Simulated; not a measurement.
Runs of the program on MnCuO2 (Crednerite). The structure is monoclinic, space group C2/m (No. 12). Conventional cell: a = 5.530 Å, b = 2.884 Å, c = 5.898 Å, α = 90.00°, β = 104.60°, γ = 90.00°. Around Cu (site symmetry 2/m) lie 2 O at 2.04 Å. Mn (site symmetry 2/m) has 4 O at 1.79 Å as nearest neighbours. O (site symmetry m) is surrounded by 2 Mn at 1.79 Å and 1 Cu at 2.04 Å.

| spin | gap on the mesh (eV) | pressure (GPa) | moment (μB) | largest force (eV/Å) |
| --- | --- | --- | --- | --- |
| off | none | -0.1 | - | (a) |
| collinear, ferromagnetic start | none | 14.0 | 3.77 | 5.97 |
| collinear, antiferromagnetic start | none | 14.0 | 3.77 | 5.97 |
| collinear, ferrimagnetic start | none | 14.0 | 3.77 | 5.97 |

Alike in all rows: task single point; level PBEsol; potentials or basis built-in PAW; cell as given; k mesh 10 × 10 × 5; cutoff (eV) 420; smearing fermi-dirac 0.05 eV.

Estimate the missing entries.

(a) 4.35.

Caveats: the cell's inner coordinates are idealised or old, which leaves forces on the atoms; semilocal functionals often make such compounds metallic where correlation or magnetic order opens a gap, which also shifts bond lengths; the PAW data sets come from PBE, with cores solved anew for the run's functional, which leaves a small shift of forces and pressure.

A gap of «none» marks a metal or a gap under the smearing width.

Time and hardware: 4 timed runs behind this (PBEsol single point; inputs of 4 atoms) took 6 to 15 s of wall time each, on 2 threads of Arm Neoverse V2. Launch command: `dft run input.yaml --threads 2 --pin off --max-ram 5632MiB --backend cpu --events-out ev --progress --plain --runs-dir out`. The hosts were shared, and the program was a development build.
